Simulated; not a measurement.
Crystal: TiS.

```xyz
2
Lattice="3.2672 0.0000 0.0000 -1.6336 2.8295 0.0000 0.0000 0.0000 3.2171" Properties=species:S:1:pos:R:3 pbc="T T T"
Ti    1.6336    0.9432    0.0000
S     0.0000    0.0000    1.6085
```

The cell comes from a database or a generator and needn't be the stable form of this composition.

```yaml
Program: an electronic-structure code
Task: relaxation of cell and atoms
Functional: HSEsol
Potentials_or_basis: built-in PAW
Cutoff: "420 eV (not typed: the program's choice for these potentials)"
k_mesh: 5 × 5 × 4
Occupations: fermi-dirac, width 0.05 eV
Spin: no spin polarisation
```

At the start: volume 14.87 Å³/atom.

How do energy, volume and symmetry change on relaxing?

It ends after 5 steps and the volume is 14.15 Å³/atom (-4.8 %); space group P-6m2 (No. 187, to 0.05 Å).

Step by step:
```tsv
step	energy change (eV)	largest force (eV/Å)	volume (Å³)
1	0.0000	0.0000	29.74
2	-0.0342	0.0000	28.29
3	-0.0357	0.0000	28.28
4	-0.0361	0.0000	28.30
5	-0.0358	0.0000	28.30
```

Final structure:
```xyz
2
Lattice="3.2121 0.0000 0.0000 -1.6061 2.7818 0.0000 0.0000 0.0000 3.1674" Properties=species:S:1:pos:R:3 pbc="T T T"
Ti    1.6061    0.9273    0.0000
S     0.0000    0.0000    1.5837
```

Caveat: the k mesh is coarse (spacing up to 0.49 Å⁻¹), so the values aren't converged, least of all with exact exchange; the plane-wave basis is chosen anew once the cell has moved, so the energies of steps on either side of that aren't comparable; the PAW data sets come from PBE, with cores solved anew for the run's functional, which leaves a small shift of forces and pressure.

Time and hardware: the HSEsol cell relaxation behind this (2 atoms in its input) took 31 s of wall time on one NVIDIA H100 GPU, with 2 threads of AMD EPYC 7R13 (Zen 3). The host was shared, and the program was a development build.
